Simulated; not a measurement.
# InAgTe2, space group R-3m: a test of the smearing width

With the program's Python interface.

Run as a notebook:

**Cell 1**
```python
import dft as az
import matplotlib.pyplot as plt
from pymatgen.core import Lattice, Structure
from pymatgen.io.ase import AseAtomsAdaptor
```

**Cell 2**
```python
pmg_structure = Structure(
    Lattice([(2.148571, 1.240478, 6.955458), (-2.148571, 1.240478, 6.955458), (0.0, -2.480956, 6.955458)]),
    ["In", "Ag", "Te", "Te"],
    [
        (0.5, 0.5, 0.5),
        (0.0, 0.0, 0.0),
        (0.252199, 0.252199, 0.252199),
        (0.747801, 0.747801, 0.747801),
    ],
)
inagte2 = az.Crystal.from_ase(AseAtomsAdaptor.get_atoms(pmg_structure))
```

**Cell 3**
```python
model = (
    inagte2.calculation()
    .functional("pbesol")
    .basis(510)  # a bare number is in eV
    .kpoints(spacing=0.32)  # sampling of the Brillouin zone
)
```

**Cell 4**
```python
rows = []
for value in [0.5, 0.3, 0.2, 0.1]:
    r = model.occupations("gaussian", width=value).run().report
    rows.append((value, r["free_energy_ev"] / len(r["lattice"]["sites"]), r["n_iterations"], r["n_kpoints"]))

print("  width (eV)   F/atom (eV)    iterations      k-points")
for row in rows:
    print(f"{str(row[0]):>12s}  {row[1]:12.5f}  {row[2]:12d}  {row[3]:12d}")

# the last row is the reference
for row in rows[:-1]:
    shift = 1000 * (row[1] - rows[-1][1])
    print(f"{row[0]}: {shift:+.2f} meV/atom" + ("  (within 1 meV)" if abs(shift) < 1 else ""))
plt.figure(figsize=(4.5, 3))
plt.plot([str(row[0]) for row in rows], [1000 * (row[1] - rows[-1][1]) for row in rows], "o-")
plt.xlabel("width (eV)")
plt.ylabel("F - F(last) (meV/atom)")
plt.tight_layout()
plt.savefig("smear.png", dpi=100)
```
Output:
```text
  width (eV)   F/atom (eV)    iterations      k-points
         0.5   -6712.85248             8            32
         0.3   -6712.83255             8            32
         0.2   -6712.82556             8            32
         0.1   -6712.82124             8            32
0.5: -31.25 meV/atom
0.3: -11.31 meV/atom
0.2: -4.33 meV/atom
```

Going from 0.1 to 0.5 eV changes F by -31.2 meV an atom. With this scheme F falls roughly as the square of the width; the report's estimate for zero width (energy_sigma0_ev) moves by only -3.4 meV.

What to keep in mind:
- The free energy holds a sizeable smearing term, which stands for no physical temperature.
- The narrowest width needs the finest mesh, so the last row is no converged reference.
- The structure comes from a database of computed cells and needn't be a stable or known phase.
- Timing: 30 s on 1 thread of Intel(R) Xeon(R) Processor @ 2.30GHz, with other jobs on the host, peak memory 0.74 GiB.
